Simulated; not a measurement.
Debugging an equation of state with a fit of SnS, space group F-43m (unnamed code's Python interface).

The script, `sns_eos.py`:
```python
"""Bulk modulus of SnS from an E(V) curve."""

import warnings

import dft as az
import numpy as np
from pymatgen.analysis.eos import EOS

vectors0 = np.array([
    [0.0, 3.265142, 3.265142],
    [3.265142, 0.0, 3.265142],
    [3.265142, 3.265142, 0.0],
])
sites = [
    ("Sn", [0.0, 0.0, 0.0]),
    ("S", [0.75, 0.75, 0.75]),
]


def crystal_on(cell):
    crystal = az.Crystal(lattice=az.Lattice.of(cell))
    for symbol, position in sites:
        crystal = crystal.atom(symbol, position)
    return crystal


def main() -> None:
    warnings.simplefilter("ignore", az.DeckWarning)

    # uniform scaling of the cell
    volumes, energies, pressures = [], [], []
    for scale in np.linspace(0.88, 1.12, 7):
        cell = vectors0 * scale ** (1 / 3)
        job = crystal_on(cell).calculation()
        job = job.functional("PBEsol")
        job = job.occupations("Fixed")
        job = job.basis(500)
        job = job.kpoints(6, 6, 6)
        job = job.stress()
        r = job.run(threads=1).report
        volumes.append(abs(np.linalg.det(cell)) / len(sites))
        energies.append(r["free_energy_ev"] / len(sites))
        pressures.append(np.trace(r["stress_gpa"]) / 3)
        print(f"V = {volumes[-1]:8.4f} A^3/atom  F = {energies[-1]:.5f} eV/atom  P = {pressures[-1]:8.3f} GPa")

    for form in ["birch_murnaghan", "pourier_tarantola", "vinet"]:
        fit = EOS(eos_name=form).fit(volumes, energies)
        print(f"{form:18s} V0 {fit.v0:8.4f} A^3/atom  B0 {fit.b0_GPa:7.1f} GPa  B1 {fit.b1:5.2f}")


if __name__ == "__main__":
    main()
```

Output of `python sns_eos.py`:
```text
RunWarning: iter 1: σ=0 fill of 10 bands saw a band overlap (occupied 6.1514 eV > unoccupied 5.8919 eV) — on an unconverged iterate often a transient of an unconverged empty band; one that stands at the close is told there (band_overlap_at_count); if the run fails to converge, the spectrum is likely genuinely metallic [...]
RunWarning: the bands overlap at the fill by count (10 filled at each k-point of a channel): the highest filled level, 6.131350 eV at k-index 15, stands 0.2091 eV over the lowest empty one, 5.922254 eV at k-index 12, so that a fill of the lowest levels lies lower and no gap is reported. A metal, or a carrier in a [...]
V =  30.6330 A^3/atom  F = -3417.42251 eV/atom  P =    3.453 GPa
V =  32.0254 A^3/atom  F = -3417.44310 eV/atom  P =    1.356 GPa
V =  33.4178 A^3/atom  F = -3417.44717 eV/atom  P =   -0.363 GPa
V =  34.8102 A^3/atom  F = -3417.43771 eV/atom  P =   -1.768 GPa
V =  36.2026 A^3/atom  F = -3417.41719 eV/atom  P =   -2.913 GPa
V =  37.5950 A^3/atom  F = -3417.38769 eV/atom  P =   -3.844 GPa
V =  38.9874 A^3/atom  F = -3417.35090 eV/atom  P =   -4.595 GPa
birch_murnaghan    V0  33.0966 A^3/atom  B0    38.6 GPa  B1  3.87
pourier_tarantola  V0  33.1001 A^3/atom  B0    38.6 GPa  B1  3.76
vinet              V0  33.0985 A^3/atom  B0    38.6 GPa  B1  3.81
```
(Warnings from the package without file and line, shortened, repeats left out.)

No error stopped it. What is wrong with the input all the same?

The fault: fixed occupations, though the bands overlap at this level of theory. The change:

```diff
--- before
+++ after
@@ -35,3 +35,3 @@
         job = job.functional("PBEsol")
-        job = job.occupations("Fixed")
+        job = job.occupations("fermi_dirac", width=0.1)
         job = job.basis(500)
```

With that change:

Running `python sns_eos.py` prints:
```text
V =  30.6330 A^3/atom  F = -3417.43109 eV/atom  P =    2.969 GPa
V =  32.0254 A^3/atom  F = -3417.44829 eV/atom  P =    1.049 GPa
V =  33.4178 A^3/atom  F = -3417.45025 eV/atom  P =   -0.548 GPa
V =  34.8102 A^3/atom  F = -3417.43954 eV/atom  P =   -1.875 GPa
V =  36.2026 A^3/atom  F = -3417.41832 eV/atom  P =   -2.974 GPa
V =  37.5950 A^3/atom  F = -3417.38841 eV/atom  P =   -3.879 GPa
V =  38.9874 A^3/atom  F = -3417.35139 eV/atom  P =   -4.616 GPa
birch_murnaghan    V0  32.9067 A^3/atom  B0    36.8 GPa  B1  3.49
pourier_tarantola  V0  32.9082 A^3/atom  B0    36.8 GPa  B1  3.43
vinet              V0  32.9076 A^3/atom  B0    36.8 GPa  B1  3.45
```

Total energies depend on the potentials; only differences at equal settings carry meaning. Pressure is positive in compression. This cell is a computed structure, which may not be the phase found in nature. The whole script took 14 s on 1 thread of Arm Neoverse V2, on a shared host, peak memory 0.48 GiB.
